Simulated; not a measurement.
Input, command and steps of a relaxation.

```yaml
crystal:
  lattice:
    - [3.1751330304, 0.0, 0.0]
    - [0.0, 3.1751330304, 0.0]
    - [0.0, 0.0, 3.0271656659]
  atoms:
    - { symbol: Mg, position: [0.0, 0.0, 0.0] }
    - { symbol: Rh, position: [0.5, 0.5, 0.5] }
basis:
  ecutwfc: 420
kpoints:
  mp_grid: { grid: [16, 16, 16] }
hamiltonian:
  xc: pbesol
scf:
  occupations: { method: gaussian, width: 0.1 }
output:
  forces: true
  stress: true
  eigenvalues: true
relax:
  adjacent_minimum: "off"
  f_tol: 0.008
  max_steps: 40
  cell: { stress_tol: 0.015, fix: [a, b, gamma] }
```

```bash
dft run input.yaml --threads 1 --pin off --max-ram 2560MiB --backend cpu --events-out ev --progress --plain --runs-dir out
```

Computed with DFT PBEsol, scalar-relativistic, plane waves, PAW.

Of 5 frames 4 are shown, positions in Å and forces in eV/Å; the SCF threshold varies from step to step. Steps run on the plane waves of an earlier cell, with a Pulay correction in the pressure. The basis is chosen afresh for the last frame, the zero of the energies, and at times for earlier ones too; energy and pressure can step there, also at an unchanged geometry. Where two frames share a geometry here, they differ by under 2 meV/atom and 0.3 GPa.

```xyz
2
Lattice="3.1751 0.0000 0.0000 0.0000 3.1751 0.0000 0.0000 0.0000 3.0272" Properties=species:S:1:pos:R:3:forces:R:3 pbc="T T T" step=1 free_energy_over_end_meV_per_atom=1.04 pressure_GPa=-4.62
Mg    0.0000    0.0000    0.0000    0.0000    0.0000    0.0000
Rh    1.5876    1.5876    1.5136    0.0000    0.0000    0.0000
2
Lattice="3.1751 0.0000 0.0000 0.0000 3.1751 0.0000 0.0000 0.0000 2.9888" Properties=species:S:1:pos:R:3:forces:R:3 pbc="T T T" step=2 free_energy_over_end_meV_per_atom=-0.01 pressure_GPa=-3.14
Mg    0.0000    0.0000    0.0000    0.0000    0.0000    0.0000
Rh    1.5876    1.5876    1.4944    0.0000    0.0000    0.0000
2
Lattice="3.1751 0.0000 0.0000 0.0000 3.1751 0.0000 0.0000 0.0000 2.9952" Properties=species:S:1:pos:R:3:forces:R:3 pbc="T T T" step=3 free_energy_over_end_meV_per_atom=-0.04 pressure_GPa=-3.40
Mg    0.0000    0.0000    0.0000    0.0000    0.0000    0.0000
Rh    1.5876    1.5876    1.4976    0.0000    0.0000    0.0000
2
Lattice="3.1751 0.0000 0.0000 0.0000 3.1751 0.0000 0.0000 0.0000 2.9950" Properties=species:S:1:pos:R:3:forces:R:3 pbc="T T T" step=5 free_energy_over_end_meV_per_atom=0.00 pressure_GPa=-3.38
Mg    0.0000    0.0000    0.0000    0.0000    0.0000    0.0000
Rh    1.5876    1.5876    1.4975    0.0000    0.0000    0.0000
```

Time: 61 s on 1 thread of Arm Neoverse V1, on a shared host, peak memory 0.47 GiB.